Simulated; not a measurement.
Fe under changes of volume

One of the cells (11.435 Å³/atom); the others are scaled copies at fixed shape and fractional positions:

```
CELL_PARAMETERS angstrom
0.00000 1.94174 1.96511
1.49844 0.00000 1.96511
1.49844 1.94174 0.00000
ATOMIC_POSITIONS crystal
Fe 0.00000 0.00000 0.00000
```

| Quantity | Value |
| --- | --- |
| Program | unnamed code |
| Functional | r2SCAN |
| Potentials or basis | all-electron LAPW, scalar-relativistic |
| Cutoff | 316 eV (chosen from the basis error) |
| Basis error allowed | 0.001 eV/atom |
| k mesh | 13 × 13 × 13 |
| Occupations | fermi-dirac, width 0.05 eV |
| Spin | collinear spin, ferromagnetic start |
| Starting moments | [3.0] μB |

| volume (Å³/atom) | energy over the lowest point (meV/atom) | pressure (GPa) | moment (μB per cell) |
| --- | --- | --- | --- |
| 10.749 | 65.49 | 21.3 | 2.58 |
| 10.978 | 38.67 | 16.0 | 2.61 |
| 11.207 | ? | ? | ? |
| 11.435 | 7.30 | 6.5 | 2.64 |
| 11.664 | 0.90 | 2.5 | 2.66 |
| 11.893 | 0.00 | -1.2 | 2.67 |
| 12.121 | 4.26 | -4.7 | 2.68 |

What does the run at 11.207 Å³/atom give?

Energy over the lowest point 19.60 meV/atom; pressure 11.0 GPa; moment 2.62 μB per cell.

Worked out: A Birch-Murnaghan fit of order 3 (a polynomial in V^(-2/3)) to the other rows has its minimum at 11.81 Å³/atom with B0 = V·E''(V) = 186 GPa and B' = 4.4 at fixed shape and positions, which overstates the stiffness. It gives 19.57 meV/atom at 11.207 Å³/atom, against the run's 19.60, and -dE/dV = 11.0 GPa, against 11.0. A parabola through the other rows of the moment, of slope 0.0832 μB per Å³/atom there, gives 2.63 μB, against the run's 2.62.

Energies are extrapolated to zero smearing.

Timing: 7 timed runs behind this (r2SCAN single point) needed 36 to 38 s of wall time each (median 37 s), on 2 threads of Arm Neoverse V2. Launch command: `dft run input.yaml --threads 2 --pin off --max-ram 6144MiB --backend cpu --events-out ev --progress --plain --runs-dir out`. The hosts were shared, and the program was a development build.
